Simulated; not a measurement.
The system is TiAs.

```
As Ti
1.0
     3.65000    0.00000    0.00000
    -1.82500    3.16099    0.00000
     0.00000    0.00000   12.30000
As Ti
4 4
Direct
  0.66667 0.33333 0.25000
  0.33333 0.66667 0.75000
  0.00000 0.00000 0.50000
  0.00000 0.00000 0.00000
  0.66667 0.33333 0.87500
  0.33333 0.66667 0.37500
  0.66667 0.33333 0.62500
  0.33333 0.66667 0.12500
```

Base run:

* Program: an electronic-structure code
* Functional: PBEsol
* Potentials or basis: built-in PAW
* Cutoff: 420 eV
* Density cutoff: 1680 eV
* k mesh: 8 × 8 × 3
* Occupations: fermi-dirac, width 0.05 eV
* Spin: no spin polarisation

Its results: band gap on the k mesh none (metal or under the smearing width); pressure -5.9 GPa; largest force 0.891 eV/Å.

After a change of settings the same cell gave: band gap on the k mesh none (metal or under the smearing width); pressure -9.1 GPa; largest force 0.860 eV/Å. Which change was it?
A. functional from PBEsol to LDA
B. hubbard terms from none to Ti d U = 6 eV; hubbard projectors from none to ortho-atomic (the default)
C. functional from PBEsol to r2SCAN; cutoff from 420 eV to 500 eV; density cutoff from 1680 eV to 2000 eV

A.

LDA binds more tightly than PBEsol, so the same cell stands under less pressure.

Caveats: the PAW data sets come from PBE, with cores solved anew for the run's functional, which leaves a small shift of forces and pressure.

Not every run made on this cell is shown here.

Cost: 12 timed runs behind this (inputs of 8 atoms) took 10 s to 4 min of wall time each (median 12 s), on 2 to 4 threads of various AMD EPYC, Arm Neoverse and Intel Xeon processors, plus one NVIDIA H100 GPU for 2 of the runs. Among them: PBEsol+U band structure (7 runs), 10 to 15 s each on 4 threads; r2SCAN band structure, 37 s on 4 threads. This isn't a like-for-like benchmark. The hosts were shared, and the program was a development build.
